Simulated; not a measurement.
# Ti3Nb: equation of state with LDA

Ti3Nb:

```
Nb Ti
1.0
    -1.97757    1.97757    4.49151
     1.97757   -1.97757    4.49151
     1.97757    1.97757   -4.49151
Nb Ti
1 3
Direct
  0.00000 0.00000 0.00000
  0.50000 0.50000 0.00000
  0.25000 0.75000 0.50000
  0.75000 0.25000 0.50000
```

The cell comes from a database or a generator and needn't be the stable form of this composition.

| Item | Value |
| --- | --- |
| Program | unnamed code |
| Task | equation of state |
| Functional | LDA |
| Potentials or basis | built-in PAW |
| Cutoff | 420 eV |
| Density cutoff | 1680 eV |
| k mesh | 9 × 9 × 9 |
| Occupations | fermi-dirac, width 0.05 eV |
| Spin | no spin polarisation |

```yaml
Equilibrium_volume: "16.28 Å³/atom (rough: see the caveat)"
Bulk_modulus_at_fixed_shape_and_positions: 139 GPa (rough)
```

Energy against volume, from the lowest point:
```csv
volume (Å³/atom),energy (meV/atom)
16.511,0.00
16.863,7.12
17.214,19.84
17.565,37.63
17.917,60.03
18.268,86.60
18.619,116.95
```

All runs of the series together: 26 s on 2 threads of Arm Neoverse V2, with other jobs on the host.

Caveat: the minimum lies near or beyond the end of the volumes run; the cell was scaled at fixed shape and fractional positions, which overstates the stiffness of a crystal with free parameters, most of all of layers and chains.
